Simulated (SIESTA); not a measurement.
Crystal: SiO2.

```
Si O
1.0
     4.91497    0.00000    0.00000
    -2.45748    4.25649    0.00000
     0.00000    0.00000    5.43130
Si O
3 6
Direct
  0.46891 0.00000 0.33333
  0.00000 0.46891 0.66667
  0.53109 0.53109 0.00000
  0.85583 0.58661 0.88178
  0.73078 0.14417 0.54844
  0.41339 0.26922 0.21511
  0.14417 0.73078 0.45156
  0.58661 0.85583 0.11822
  0.26922 0.41339 0.78489
```

The cell comes from a database or a generator and needn't be the stable form of this composition.

Base run:

| Property | Result |
| --- | --- |
| Program | SIESTA 5.4.2 |
| Functional | LDA |
| Potentials or basis | PseudoDojo 0.4 standard (LDA files) |
| Basis | DZP (energy shift 0.003 Ry) |
| Grid cutoff | 800 Ry |
| Energy shift | 0.003 Ry |
| k mesh | 6 × 6 × 5 |
| Occupations | fermi-dirac, width 0.05 eV |
| Spin | no spin polarisation |

Its results: band gap on the k mesh 5.88 eV, indirect (least direct gap 6.20 eV); pressure -0.9 GPa; largest force 0.246 eV/Å.

Question: The run is repeated on the same cell with these changes: functional from LDA to PBEsol; potentials or basis from PseudoDojo 0.4 standard (LDA files) to PseudoDojo 0.4 standard (PBEsol files). What comes out?

Answer: Band gap on the k mesh 5.93 eV, indirect (least direct gap 6.25 eV); pressure 4.5 GPa; largest force 0.540 eV/Å.

Caveats: the basis of atomic orbitals isn't converged, which shifts pressures, moduli and gaps.

Wall-clock times with 9 atoms in the input: LDA band structure, 1.9 min; PBEsol band structure, 2 min. They ran on one thread of Arm Neoverse V1. Launch command of the longer: `siesta SiO2.fdf > SiO2.out 2>&1`. Each time covers all that its run computed. The hosts were shared with other jobs, which can slow a run.
